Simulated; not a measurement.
TiZn3:

```
CELL_PARAMETERS angstrom
3.88083 0.00000 0.00000
0.00000 3.88083 0.00000
0.00000 0.00000 3.88083
ATOMIC_POSITIONS crystal
Zn 0.50000 0.00000 0.50000
Zn 0.50000 0.50000 0.00000
Zn 0.00000 0.50000 0.50000
Ti 0.00000 0.00000 0.00000
```

The cell comes from a database or a generator and needn't be the stable form of this composition.

| Quantity | Value |
| --- | --- |
| Program | unnamed code |
| Task | single point |
| Functional | PBE |
| Potentials or basis | built-in PAW |
| Cutoff | 420 eV (not typed: the program's choice for these potentials) |
| k mesh | 7 × 7 × 7 |
| Occupations | fermi-dirac, width 0.05 eV |
| Spin | no spin polarisation |

On this cell: pressure 3.4 GPa; largest force zero by symmetry; band gap on the k mesh none (metal or under the smearing width).

The same run follows on a disturbed copy (atoms moved at random, drawn with an rms of 0.05 Å):

```
CELL_PARAMETERS angstrom
3.88083 0.00000 0.00000
0.00000 3.88083 0.00000
0.00000 0.00000 3.88083
ATOMIC_POSITIONS crystal
Zn 0.51356 0.00707 0.49171
Zn 0.50146 0.50608 0.99903
Zn 0.99393 0.49781 0.50381
Ti 0.00005 0.99231 0.00831
```

What does the disturbed cell give?

The energy (extrapolated to zero smearing) moves by +7.4 meV/atom; pressure 3.6 GPa; largest force 0.543 eV/Å; band gap on the k mesh none (metal or under the smearing width).

Forces on the atoms (eV/Å):
```
Zn  -0.328 -0.114  0.291
Zn  -0.092 -0.195  0.011
Zn   0.201 -0.034  0.058
Ti   0.218  0.343 -0.360
```

Stress tensor (GPa, compression positive):
```
 3.70  0.09 -0.21
 0.09  3.55  0.02
-0.21  0.02  3.53
```

Of two timed runs behind this (PBE single point; inputs of 4 atoms), the shorter needed 1.2 s of wall time and the longer 14 s, on 2 threads of Arm Neoverse V1. Launch command: `dft run input.yaml --threads 2 --pin off --max-ram 5120MiB --backend cpu --events-out ev --progress --plain --runs-dir out`. The hosts were shared, and the program was a development build.
